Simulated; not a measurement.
## Si on an Al site in AlP

Theory: DFT PBE, scalar-relativistic, plane waves, PAW. Run with 420 eV cutoff, 2×2×2 k-mesh, Gaussian smearing of 0.01 eV, collinear spin in charge 0 alone.

Host crystal, relaxed:

```xyz
2
Lattice="0.0000 2.7537 2.7537 2.7537 0.0000 2.7537 2.7537 2.7537 0.0000" Properties=species:S:1:pos:R:3 pbc="T T T"
Al    0.0000    0.0000    0.0000
P     4.1305    4.1305    4.1305
```

Supercell of 32 atoms, rows in host cell vectors: 1 -3 1; -3 1 1; 1 1 -3. Atoms relax at the host's cell, keeping the symmetry that the supercell leaves at the site. The cell is small, so energies carry finite-size errors of tenths of an eV. The host's Kohn–Sham gap is 1.63 eV. Atoms are taken from and returned to the elements' standard states. Charged cells are corrected for image charges with the computed static dielectric tensor (mean 10.4) and aligned with the host's potential at far atoms (alignment terms reach 0.13 eV; the program doubts the alignment in some charges, where it is up to 0.13 eV). No band-filling term is added, and the Fermi level counts from the host's valence band top.

Starting moments were lost in some runs.

Defect: Si on an Al site set at (0.000, 0.000, 0.000) of the host cell. Before relaxation its nearest neighbours are 4 P at 2.38 Å.

```tsv
charge	E_f at the valence band top (eV)	over the neutral state (eV)	moment (μB)	largest move (Å)	atoms near the site
+1	0.11	-1.48	0.00	0.08	4 P at 2.31 Å
0	1.59	0.00	0.00	0.07	4 P at 2.31 Å
-1	3.83	2.24	0.00	0.05	4 P at 2.33 Å
```

Among the charges computed the stable one is +1 at the valence band top, changing to 0 at 1.48 eV. In charge -1 the extra carrier would gain by moving to a band edge of the host, so it isn't bound in the gap. In charge 0, -1 the cell has partly filled bands: a level of the defect may be part filled, the carrier may sit in the host's bands, or levels may cross between the k points, so transitions that involve it are doubtful.

Cost: 4 runs of about 4.6 core-minutes in all, on Arm Neoverse V1 (shared hosts).